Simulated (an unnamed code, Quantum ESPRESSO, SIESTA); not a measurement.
10 crystals, 3 set-ups of PBEsol: the equilibrium volume

The same calculation (PBEsol, Γ-centred k mesh with a spacing near 0.25 Å⁻¹, Fermi-Dirac smearing of 0.05 eV, no spin-orbit coupling) was run on each cell with:

- A: unnamed-code LAPW, all-electron LAPW, scalar-relativistic
- B: Quantum ESPRESSO, GBRV 1.5 PBEsol, cutoffs 612 to 925 eV
- C: SIESTA, PseudoDojo 0.4 standard (PBEsol files), converted to PSML, in atomic orbitals (DZP)

Volumes are energy minima over scaled cells at fixed shape and fractions. Among the elements in a form other than the usual one at room conditions: Ge. Not every cell is the stable form of its formula. Spin polarisation and spin-orbit coupling are off unless named.

| crystal | A (Å³/atom) | B (Å³/atom) | C (Å³/atom) |
| --- | --- | --- | --- |
| SnO2 (P4_2/mnm, 6 atoms) | 12.189 | 12.215 | 12.562 |
| MoSi2 (I4/mmm, 3 atoms) | 13.250 | 13.239 | 13.333 |
| SiO2 (P4_2/mnm, 6 atoms) | 7.869 | 7.882 | 7.928 |
| BaTiO3 (Pm-3m) | 12.513 | 12.600 | 12.678 |
| SnO (P4/nmm, 4 atoms) | 17.662 | ? | 18.209 |
| MgS (F-43m) | 22.557 | ? | 23.238 |
| TiAs (P6_3/mmc, 4 atoms) | 17.159 | 17.218 | 17.405 |
| SrNbO3 (Pm-3m) | 12.964 | ? | 13.236 |
| Ge (P6_3/mmc, 4 atoms) | 22.819 | 22.799 | 23.235 |
| La2O3 (P-3m1, 5 atoms) | 15.997 | 16.043 | 16.788 |

Task: Estimate what B gave in the places left open.

Result: In the rows shown B lies +0.21 % from the all-electron result in the median. The runs gave SnO 17.698 Å³/atom (+0.20 %); MgS 22.545 Å³/atom (-0.05 %); SrNbO3 12.979 Å³/atom (+0.12 %). The figures use the values as printed, and the reference carries errors of its own.

Wall times with 2 to 6 atoms in the input: PBEsol equation of state in the unnamed code (10 runs), 34 s to 4.8 min each on 1 to 4 threads. They ran on various AMD EPYC, Arm Neoverse and Intel Xeon processors. The hosts were shared with other jobs. The unnamed code was a development build. Quantum ESPRESSO was version 7.5.
